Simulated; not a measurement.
GdTl, DFT, LDA, all-electron LAPW, scalar-relativistic, run on 1 thread of Arm Neoverse V1 on a shared host.

The cell is the one relaxed in the Materials Project (mp-19966), not relaxed further here; entries there can be hypothetical. The listed cell was then made from it by scaling, straining or moving an atom.

Command: `dft run input.yaml --threads 1 --pin off --max-ram 3072MiB --backend cpu --events-out ev --progress --plain --runs-dir out`

```yaml
crystal:
  lattice:
    - [3.7879696838, 0.0, 0.0]
    - [0.0, 3.7879696838, 0.0]
    - [0.0, 0.0, 3.7879696838]
  atoms:
    - { symbol: Gd, position: [0.0, 0.0, 0.0], spin: 7.0 }
    - { symbol: Tl, position: [0.5, 0.5, 0.5] }
magnetization:
  spin_polarized: true
kpoints:
  mp_grid: { grid: [10, 10, 10] }
scf:
  occupations: { method: fermi_dirac, width: 0.05 }
hamiltonian:
  xc: lda
  pseudopotentials: { kind: all_electron, lapw: { basis_error: 0.0005 } }
output:
  forces: true
  stress: true
  eigenvalues: true
```

Question: How large is the problem that the program sets up?

Answer: 56 irreducible k-points, 365 plane waves at Γ, 46 bands.

Question: About how long does it take, and how much memory does it use?

Answer: 82 s of wall time for 14 SCF iterations, with a peak of 0.63 GiB. Times on shared machines scatter by tens of per cent.

Question: And the same cell and mesh by frozen-core PAW, asked for forces, stress, eigenvalues, efg, on the same hardware?

Answer: 17 s, peak memory 0.48 GiB.
